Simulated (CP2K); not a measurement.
SiO2:

```
Si O
1.0
     4.23317    0.00000    0.00000
     0.00000    4.23317    0.00000
     0.00000    0.00000    2.69349
Si O
2 4
Direct
  0.00000 0.00000 0.00000
  0.50000 0.50000 0.50000
  0.80684 0.19316 0.50000
  0.30684 0.30684 0.00000
  0.19316 0.80684 0.50000
  0.69316 0.69316 0.00000
```

The cell comes from a database or a generator and needn't be the stable form of this composition.

Base run:

- Program: CP2K 2026.2
- Functional: AM05
- Potentials or basis: POTENTIAL_UZH Si GTH-PBE-q4, O GTH-PBE-q6; DZVP-MOLOPT-PBE-GTH basis
- Density cutoff: 11565 eV
- k mesh: 6 × 6 × 10
- Occupations: fermi-dirac, width 0.05 eV
- Spin: no spin polarisation

Its results: band gap on the k mesh 4.84 eV, direct; pressure -1.8 GPa; largest force 0.061 eV/Å.

Problem. After a change of settings the same cell gave: band gap on the k mesh 5.30 eV, direct; pressure -2.8 GPa; largest force 0.099 eV/Å. Which change was it?
A. functional from AM05 to LDA
B. functional from AM05 to BLYP
C. functional from AM05 to TPSS
D. functional from AM05 to PBEsol

Solution. C.

TPSS gives the wider gap, since meta-GGAs in the generalised Kohn-Sham scheme recover part of the derivative discontinuity.

Caveats: the potentials were made for another functional, which shifts forces and pressure; the basis of atomic orbitals isn't converged, which shifts pressures, moduli and gaps.

Runs at the PBE level aren't shown here.

Cost: 6 timed runs behind this (inputs of 6 atoms) took 44 s to 1.7 min of wall time each (median 46 s), on one thread of Arm Neoverse V1. Of these: LDA band structure, 44 s; PBEsol band structure, 45 s; AM05 band structure, 45 s; BLYP band structure, 67 s; TPSS band structure, 1.7 min. Launch command: `OMP_NUM_THREADS=1 cp2k.psmp -i sio2_bands.inp -o sio2_bands.out`. This isn't a like-for-like benchmark. The hosts were shared, so the times are rough.
